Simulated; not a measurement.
The system is TiNCl.

```xyz
6
Lattice="3.2580 0.0000 0.0000 0.0000 3.9370 0.0000 0.0000 0.0000 7.8030" Properties=species:S:1:pos:R:3 pbc="T T T"
Ti    1.6290    0.0000    7.0227
Ti    0.0000    1.9685    0.7803
Cl    0.0000    0.0000    5.2280
Cl    1.6290    1.9685    2.5750
N     0.0000    0.0000    0.3901
N     1.6290    1.9685    7.4128
```

Base run:

| Property | Result |
| --- | --- |
| Program | unnamed code |
| Functional | PBEsol |
| Potentials or basis | all-electron LAPW, scalar-relativistic |
| Cutoff | 343 eV (chosen from the basis error) |
| Basis error allowed | 0.002 eV/atom |
| k mesh | 8 × 7 × 4 |
| Occupations | fermi-dirac, width 0.05 eV |
| Spin | no spin polarisation |

Its results: band gap on the k mesh 0.56 eV, direct; pressure -1.6 GPa; largest force 0.676 eV/Å.

Question: The run is repeated on the same cell with these changes: functional from PBEsol to r2SCAN. What comes out?

Answer: Band gap on the k mesh 0.89 eV, direct; pressure 0.5 GPa; largest force 0.555 eV/Å.

r2SCAN gives the wider gap, since meta-GGAs in the generalised Kohn-Sham scheme recover part of the derivative discontinuity.

Wall times with 6 atoms in the input: r2SCAN band structure, 26 s; PBEsol band structure, 32 s. They ran on 4 threads of Intel Xeon Platinum 8488C (Sapphire Rapids). The times give a sense of scale, and aren't a controlled comparison. The hosts were shared with other jobs. The program was a development build.
